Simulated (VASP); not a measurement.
# HgSe (F-43m) in VASP: settings compared

One crystal, HgSe, is run at these levels: vdW-DF, optPBE-vdW, PBEsol, PW91+D4; tasks: relaxation of cell and atoms, single point.

Program: VASP 6.6.1. These are calculated values, not measurements. Logs are shortened: lines on timing, memory, paths and dates and some standing lists are left out, and cuts for length are marked.

**1. The crystal as given**

The structure is cubic, space group F-43m (No. 216). The conventional cell has a = 6.078 Å, b = 6.078 Å, c = 6.078 Å, α = 90.00°, β = 90.00°, γ = 90.00°. Hg (site symmetry -43m) is surrounded by 4 Se at 2.63 Å. Se (site symmetry -43m) is surrounded by 4 Hg at 2.63 Å.

**2. Relaxation of cell and atoms, vdW-DF**

The input, INCAR:

```
SYSTEM = HgSe
AGGAC = 0.0 ; ALGO = Normal
EDIFF = 1E-6 ; EDIFFG = -0.01
ENCUT = 600 ; GGA = RE
IBRION = 2 ; ISIF = 3
ISMEAR = -1 ; LASPH = .TRUE.
LCHARG = .FALSE. ; LREAL = .FALSE.
LUSE_VDW = .TRUE. ; LWAVE = .FALSE.
NELM = 60 ; NSW = 40
PREC = Accurate ; SIGMA = 0.05
```

The input, KPOINTS:

```
k-points
0
G
  8 8 8
  0 0 0
```

The input, POSCAR:

```
HgSe
1.0
    0.0000000000      3.0390000000      3.0390000000
    3.0390000000      0.0000000000      3.0390000000
    3.0390000000      3.0390000000      0.0000000000
Hg Se
1 1
Direct
    0.0000000000      0.0000000000      0.0000000000
    0.7500000000      0.7500000000      0.7500000000
```

Potentials or basis: VASP PAW PBE potentials, release 64 (Hg, Se).

On the command line:

```
cat potpaw_PBE.64/Hg/POTCAR potpaw_PBE.64/Se/POTCAR > POTCAR
mpirun -np 1 vasp_std > vasp.out
```

OUTCAR:

```text
SYSTEM = HgSe
   EDIFF = 1E-6
   EDIFFG = -0.01
   ENCUT = 600
   GGA = RE
   IBRION = 2
   ISIF = 3
   ISMEAR = -1
   LASPH = .TRUE.
   LREAL = .FALSE.
   NELM = 60
   NSW = 40
   PREC = Accurate

 ion  position               nearest neighbor table
   1  0.000  0.000  0.000-   2 2.63   2 2.63   2 2.63   2 2.63
   2  0.750  0.750  0.750-   1 2.63   1 2.63   1 2.63   1 2.63

  LATTYP: Found a face centered cubic cell.
 ALAT       =     6.0780000000

  Lattice vectors:

 A1 = (   0.0000000000,   3.0390000000,   3.0390000000)
 A2 = (   3.0390000000,   0.0000000000,   3.0390000000)
 A3 = (   3.0390000000,   3.0390000000,   0.0000000000)

Analysis of symmetry for initial positions (statically):
=====================================================================
 Subroutine PRICEL returns:
 Original cell was already a primitive cell.

 Routine SETGRP: Setting up the symmetry group for a
 face centered cubic supercell.

 Subroutine GETGRP returns: Found 24 space group operations
 (whereof 24 operations were pure point group operations)
 out of a pool of 48 trial point group operations.

The static configuration has the point symmetry T_d .

Analysis of symmetry for dynamics (positions and initial velocities):
=====================================================================
 Subroutine PRICEL returns:
 Original cell was already a primitive cell.

 Routine SETGRP: Setting up the symmetry group for a
 face centered cubic supercell.

 Subroutine GETGRP returns: Found 24 space group operations
 (whereof 24 operations were pure point group operations)
 out of a pool of 48 trial point group operations.

The dynamic configuration has the point symmetry T_d .

 Subroutine INISYM returns: Found 24 space group operations
 (whereof 24 operations are pure point group operations),
 and found     1 'primitive' translations

----------------------------------------------------------------------------------------

                                     Primitive cell

  volume of cell :      56.1335

  direct lattice vectors                    reciprocal lattice vectors
     0.000000000  3.039000000  3.039000000    -0.164527805  0.164527805  0.164527805
     3.039000000  0.000000000  3.039000000     0.164527805 -0.164527805  0.164527805
     3.039000000  3.039000000  0.000000000     0.164527805  0.164527805 -0.164527805

  length of vectors
     4.297795016  4.297795016  4.297795016     0.284970518  0.284970518  0.284970518

  position of ions in fractional coordinates (direct lattice)
     0.000000000  0.000000000  0.000000000
     0.750000000  0.750000000  0.750000000

  ion indices of the primitive-cell ions
   primitive index   ion index
                 1           1
                 2           2

----------------------------------------------------------------------------------------

 KPOINTS: k-points

Automatic generation of k-mesh.
 Grid dimensions read from file:
 generate k-points for:    8    8    8

 Generating k-lattice:

  Cartesian coordinates                     Fractional coordinates (reciprocal lattice)
    -0.020565976  0.020565976  0.020565976     0.125000000  0.000000000  0.000000000
     0.020565976 -0.020565976  0.020565976     0.000000000  0.125000000  0.000000000
     0.020565976  0.020565976 -0.020565976     0.000000000  0.000000000  0.125000000

  Length of vectors
     0.035621315  0.035621315  0.035621315

  Shift w.r.t. Gamma in fractional coordinates (k-lattice)
     0.000000000  0.000000000  0.000000000

 Subroutine IBZKPT returns following result:
 ===========================================

 Found     29 irreducible k-points:

 Following reciprocal coordinates:
            Coordinates               Weight
  0.000000  0.000000  0.000000      1.000000
  0.125000  0.000000  0.000000      8.000000
  0.250000  0.000000  0.000000      8.000000
  0.375000  0.000000  0.000000      8.000000
  0.500000  0.000000  0.000000      4.000000
  0.125000  0.125000  0.000000      6.000000
[... 16 lines left out ...]
  0.500000  0.250000  0.125000     48.000000
 -0.375000  0.250000  0.125000     24.000000
 [... further k-points ...]
   k-points           NKPTS =     29   k-points in BZ     NKDIM =     29   number of bands    NBANDS=     13
   number of dos      NEDOS =    301   number of ions     NIONS =      2
   total plane-waves  NPLWV =  46656
   dimension x,y,z NGX =    36 NGY =   36 NGZ =   36
   dimension x,y,z NGXF=    72 NGYF=   72 NGZF=   72
   ions per type =               1   1
   NGX,Y,Z   is equivalent  to a cutoff of  13.93, 13.93, 13.93 a.u.
   NGXF,Y,Z  is equivalent  to a cutoff of  27.85, 27.85, 27.85 a.u.
 SYSTEM =  HgSe
   PREC   = accura    normal or accurate (medium, high low for compatibility)
   ISTART =      0    job   : 0-new  1-cont  2-samecut
   ICHARG =      2    charge: 1-file 2-atom 10-const
   ISPIN  =      1    spin polarized calculation?
   LNONCOLLINEAR =      F non collinear calculations
   LSORBIT =      F    spin-orbit coupling
   LASPH  =      T    aspherical Exc in radial PAW
   ENCUT  =  600.0 eV  44.10 Ry    6.64 a.u.   8.58  8.58  8.58*2*pi/ulx,y,z
   NELM   =     60;   NELMIN=  2; NELMDL= -5     # of ELM steps
   EDIFF  = 0.1E-05   stopping-criterion for ELM
   LREAL  =      F    real-space projection
   EDIFFG = -.1E-01   stopping-criterion for IOM
   NSW    =     40    number of steps for IOM
   IBRION =      2    ionic relax: 0-MD 1-quasi-New 2-CG
   NFREE  =      1    steps in history (QN), initial steepest desc. (CG)
   ISIF   =      3    stress and relaxation
   ISYM   =      2    0-nonsym 1-usesym 2-fastsym
   POTIM  = 0.5000    time-step for ionic-motion
   TEBEG  =    0.0;   TEEND  =   0.0 temperature during run
   PSTRESS=    0.0 pullay stress
   NELECT =      18.0000    total number of electrons
   NUPDOWN=      -1.0000    fix difference up-down
   EMIN   =  10.00;   EMAX   =-10.00  energy-range for DOS
   EFERMI =   0.00;   METHOD = LEGACY
   ISMEAR =    -1;   SIGMA  =   0.05  broadening in eV -4-tet -1-fermi 0-gaus
   EFERMI_NEDOS =   21; number of points for ismear=-14 and -15
   IALGO  =     38    algorithm
   IMIX   =      4    mixing-type and parameters
     AMIX     =   0.40;   BMIX     =  1.00
     AMIX_MAG =   1.60;   BMIX_MAG =  1.00
  volume/ion in A,a.u.               =      28.07       189.40
  Fermi-wavevector in a.u.,A,eV,Ry     =   1.120534  2.117502 17.083421  1.255596
  Thomas-Fermi vector in A             =   2.257181
   LORBIT       =      0    0 simple, 1 ext, 2 COOP (PROOUT), +10 PAW based schemes
   GGA     = RE    functional components
   LHFCALC =     F    Hartree Fock is set to
   AEXX    =    0.0000 exact exchange contribution
   IVDW_NL    =     1    kernel type
   BPARAM     = 6.3000
   IVDW    =     0    specifies the selected vdW correction
   LEPSILON=     F    determine dielectric tensor
   LRPA    =     F    only Hartree local field effects (RPA)
 conjugate gradient relaxation of ions
 non-spin polarized calculation
  energy-cutoff  :      600.00
  volume of cell :       56.13
 maximum number of plane-waves:      1895
 NGX is ok and might be reduce to    36
   NGX = 17   NGY = 17   NGZ = 17

--------------------------------------- Ionic step        1  -------------------------------------------

 number of electron      17.9999998 magnetization

 Free energy of the ion-electron system (eV)
  ---------------------------------------------------
  ext. energy  EPLUGINS =         0.00000000
  ---------------------------------------------------
  free energy    TOTEN  =         1.34575967 eV

  energy without entropy =        1.34636754  energy(sigma->0) =        1.34606361

------------------------ aborting loop because EDIFF is reached ----------------------------------------

  FORCE on cell =-STRESS in cart. coord.  units (eV):
  Direction    XX          YY          ZZ          XY          YZ          ZX
  --------------------------------------------------------------------------------------
  -------------------------------------------------------------------------------------
  Total        2.8887340      2.8887340      2.8887340      0.0000000     -0.0000000      0.0000000
  in kB       82.4510222     82.4510222     82.4510222      0.0000000     -0.0000000      0.0000000
  external PRESSURE =      82.4510222 kB  Pullay stress =       0.0000000 kB

 VOLUME and BASIS-vectors are now :
 -----------------------------------------------------------------------------
  energy-cutoff  :      600.00
  volume of cell :       56.13
      direct lattice vectors                 reciprocal lattice vectors
     0.000000000  3.039000000  3.039000000    -0.164527805  0.164527805  0.164527805
     3.039000000  0.000000000  3.039000000     0.164527805 -0.164527805  0.164527805
     3.039000000  3.039000000  0.000000000     0.164527805  0.164527805 -0.164527805
[... 84 lines left out ...]
  FREE ENERGIE OF THE ION-ELECTRON SYSTEM (eV)
  ---------------------------------------------------
  free  energy   TOTEN  =         1.1381367109 eV

  energy  without entropy=        1.1388730421  energy(sigma->0) =        1.13850488

Total vdW correction in eV:      3.3606646

--------------------------------------- Ionic step        4  -------------------------------------------

 number of electron      17.9999998 magnetization

 Free energy of the ion-electron system (eV)
  ---------------------------------------------------
  ext. energy  EPLUGINS =         0.00000000
  ---------------------------------------------------
  free energy    TOTEN  =         1.13813175 eV

  energy without entropy =        1.13887054  energy(sigma->0) =        1.13850114

 E-fermi :   0.4674     XC(G=0):  -8.2793

 val. band max:        0.3916173945   @ k =   0.0000   0.0000   0.0000
 cond. band min:       0.8870807028   @ k =   0.1250   0.0000   0.0000
 fundamental gap:      0.4954633083
 Fermi energy:         0.4674423944

 k-point     1 :       0.0000    0.0000    0.0000
  band No.  band energies     occupation
      1     -12.1050      2.00000
      2      -5.9878      2.00000
      3      -5.9878      2.00000
      4      -5.9878      2.00000
      5      -5.4990      2.00000
      6      -5.4990      2.00000
      7      -0.7474      2.00000
      8       0.3916      1.64005
      9       0.3916      1.64005
     10       0.3916      1.64005
     11       6.0880      0.00000
     12       6.0880      0.00000
     13       6.0880      0.00000

 k-point     2 :       0.1250    0.0000    0.0000
  band No.  band energies     occupation
      1     -12.0602      2.00000
      2      -5.9667      2.00000
      3      -5.9667      2.00000
      4      -5.9548      2.00000
      5      -5.5001      2.00000
      6      -5.5001      2.00000
      7      -1.4314      2.00000
      8       0.2796      1.95437
      9       0.2796      1.95437
     10       0.8871      0.00045
     11       5.7280      0.00000
[... 339 lines left out ...]
 k-point    24 :      -0.3750    0.2500    0.1250
  band No.  band energies     occupation
      1     -11.7352      2.00000
      2      -5.8263      2.00000
      3      -5.7945      2.00000
      4      -5.5229      2.00000
      5      -5.4818      2.00000
      6      -5.2240      2.00000
      7      -3.9835      2.00000
      8      -1.3804      2.00000
      9      -0.6971      2.00000
     10       2.7308      0.00000
     11       5.8930      0.00000
     12       6.5447      0.00000
     13       7.8949      0.00000

 [... further k-points ...]
[... 5 lines left out ...]
  --------------------------------------------------------------------------------------
  -------------------------------------------------------------------------------------
  Total       -0.0185866     -0.0185866     -0.0185866      0.0000000      0.0000000      0.0000000
  in kB       -0.4535081     -0.4535081     -0.4535081      0.0000000      0.0000000      0.0000000
  external PRESSURE =      -0.4535081 kB  Pullay stress =       0.0000000 kB

 VOLUME and BASIS-vectors are now :
 -----------------------------------------------------------------------------
  energy-cutoff  :      600.00
  volume of cell :       65.66
      direct lattice vectors                 reciprocal lattice vectors
     0.000000000  3.202075682  3.202075682    -0.156148714  0.156148714  0.156148714
     3.202075682  0.000000000  3.202075682     0.156148714 -0.156148714  0.156148714
     3.202075682  3.202075682  0.000000000     0.156148714  0.156148714 -0.156148714

 POSITION                                       TOTAL-FORCE (eV/Angst)
 -----------------------------------------------------------------------------------
      0.00000      0.00000      0.00000        -0.000000     -0.000000     -0.000000
      4.80311      4.80311      4.80311         0.000000      0.000000      0.000000
 -----------------------------------------------------------------------------------
    total drift:                               -0.000000     -0.000000     -0.000000

  FREE ENERGIE OF THE ION-ELECTRON SYSTEM (eV)
  ---------------------------------------------------
  free  energy   TOTEN  =         1.1381317507 eV

  energy  without entropy=        1.1388705373  energy(sigma->0) =        1.13850114

Total vdW correction in eV:      3.3646229

 reached required accuracy - stopping structural energy minimisation
```

It took 7.5 min on 1 thread of Intel Xeon Platinum 8259CL at 2.50GHz (Skylake/Cascade Lake), shared host; peak memory 0.47 GiB.

Results:

```
Free energy                            : 1.1381 eV
Relaxed volume                         : 32.83 Å³/atom
Relaxed cell                           : a = 4.528 Å, b = 4.528 Å, c = 4.528 Å, α = 60.00°, β = 60.00°, γ = 60.00°
Space group after relaxing (to 0.05 Å) : F-43m (No. 216)
Energy gained by relaxing              : 103.8 meV/atom
Ionic steps                            : 4
Pressure after relaxing                : 0.0 GPa
Band gap on the k mesh                 : none (metal or under the smearing width)
```

Step by step:
```tsv
step	energy change (eV)	largest force (eV/Å)	pressure (GPa)	volume (Å³)
1	0.0000	0.0000	8.25	56.13
2	-0.1925	0.0000	-1.48	68.70
3	-0.2076	0.0000	0.06	65.47
4	-0.2076	0.0000	-0.05	65.66
```

Final structure:
```yaml
crystal:
  lattice:
    - [0.00000, 3.20208, 3.20208]
    - [3.20208, 0.00000, 3.20208]
    - [3.20208, 3.20208, 0.00000]
  atoms:
    - { symbol: Hg, position: [0.00000, 0.00000, 0.00000] }
    - { symbol: Se, position: [0.75000, 0.75000, 0.75000] }
```

Levels at points of the mesh, in eV from the Fermi level:
| k point | band 5 | band 6 | band 7 | band 8 | band 9 | band 10 | band 11 | band 12 | band 13 |
| --- | --- | --- | --- | --- | --- | --- | --- | --- | --- |
| (0.00, 0.00, 0.00) | -5.97 | -5.97 | -1.21 | -0.08 | -0.08 | -0.08 | 5.62 | 5.62 | 5.62 |
| (0.50, 0.00, 0.00) | -5.94 | -5.76 | -4.56 | -0.77 | -0.77 | 1.00 | 6.25 | 6.25 | 6.55 |
| (0.50, 0.50, 0.00) | -5.89 | -5.73 | -4.42 | -1.75 | -1.75 | 2.49 | 3.31 | 8.12 | 9.03 |

Caveat: the volume moved by over 15 % at a fixed basis, so the end points are rough; the PAW data sets were made with another functional, which shifts forces and pressure a little; the volume moved by +17 % from the deposited cell, more than functionals usually miss.

[end of part 1 of 2]
